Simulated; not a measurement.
# Ta2Be at several levels of theory

One geometry, relaxed with PBE, and single points on it; plane waves with PAW potentials, scalar-relativistic unless the row names spin-orbit coupling. No spin polarisation. Meshes are on the primitive cell of 6 atoms. Gaps are the least over mesh and band path; pressure is positive in compression. Smearing is Gaussian, 0.10 eV.

```xyz
6
Lattice="-3.0162 3.0162 2.4559 3.0162 -3.0162 2.4559 3.0162 3.0162 -2.4559" Properties=species:S:1:pos:R:3 pbc="T T T"
Ta    0.9702    2.0460    0.0000
Ta    3.9864    0.9702    0.0000
Ta   -0.9702    2.0460    2.4559
Ta    2.0460    0.9702    2.4559
Be    0.0000    0.0000    3.6839
Be    0.0000    0.0000    1.2280
```

```csv
level,cutoff (eV),k mesh,gap (eV),pressure (GPa),rough cost with bands (core-min)
PBE,420,10×10×10,0,0.0,1.3
```

Task: What do r2SCAN, PBE with spin-orbit coupling, PBEsol give on the same cell?

Result:
| level | cutoff (eV) | k mesh | gap (eV) | pressure (GPa) | rough cost with bands (core-min) |
| --- | --- | --- | --- | --- | --- |
| r2SCAN | 500 | 10×10×10 | 0 | -2.0 | 1.6 |
| PBE with spin-orbit coupling | 420 | 10×10×10 | 0 | -0.2 | 1.7 |
| PBEsol | 420 | 10×10×10 | 0 | -5.5 | 1.4 |

Spin-orbit coupling is left out except in a row that names it, which matters for the bands of heavy elements.